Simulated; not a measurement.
Relaxing SrC$_{2}$

Level of theory: DFT PBE, scalar-relativistic, plane waves, PAW. Settings: 420 eV cutoff, 8×8×4 k-mesh, Gaussian smearing of 0.02 eV, no spin polarisation.

What was changed: shear of c along a, cell held, atoms relaxed: +6.0 %.

Input:

```yaml
crystal:
  lattice:
    - [4.1231795726, 0.0, 0.0]
    - [0.0, 4.1231795726, 0.0]
    - [0.4083427489, 0.0, 6.8057124814]
  atoms:
    - { symbol: Sr, position: [0.0, 0.0, 0.0] }
    - { symbol: Sr, position: [0.5, 0.5, 0.5] }
    - { symbol: C, position: [-0.0092562317, 0.0, 0.4078147412] }
    - { symbol: C, position: [0.5092562317, 0.5, 0.0921852588] }
    - { symbol: C, position: [0.4907437683, 0.5, 0.9078147412] }
    - { symbol: C, position: [0.0092562317, 0.0, 0.5921852588] }
basis:
  ecutwfc: 420
kpoints:
  mp_grid: { grid: [8, 8, 4] }
hamiltonian:
  xc: pbe
scf:
  occupations: { method: gaussian, width: 0.02 }
output:
  forces: true
  stress: true
  eigenvalues: true
relax:
  adjacent_minimum: "off"
  f_tol: 0.008
  max_steps: 40
```

F is the free energy.

Steps:

```
step F − F(1) (eV) largest force component (eV/Å)
   1         0.0000                           0.205
   2         0.0016                           0.241
   3        -0.0017                           0.182
   4        -0.0013                           0.251
   5        -0.0021                           0.001
```

Relaxed structure:

```xyz
6
Lattice="4.1232 0.0000 0.0000 0.0000 4.1232 0.0000 0.4083 0.0000 6.8057" Properties=species:S:1:pos:R:3 pbc="T T T"
Sr    0.0000    0.0000    0.0000
Sr    2.2658    2.0616    3.4029
C     0.1105    0.0000    2.7793
C     2.1553    2.0616    0.6236
C     2.3762    2.0616    6.1821
C     0.2979    0.0000    4.0264
```

Symmetry: C2/m, No. 12, monoclinic system. The conventional cell has a = 7.754 Å, b = 4.123 Å, c = 4.123 Å, α = 90.00°, β = 118.63°, γ = 90.00°. Sr (site symmetry 2/m) has 10 C at 2.78 to 3.05 Å as nearest neighbours. C (site symmetry m) is surrounded by 1 C at 1.26 Å.

The run converged. The run took of the order of 50 core-seconds.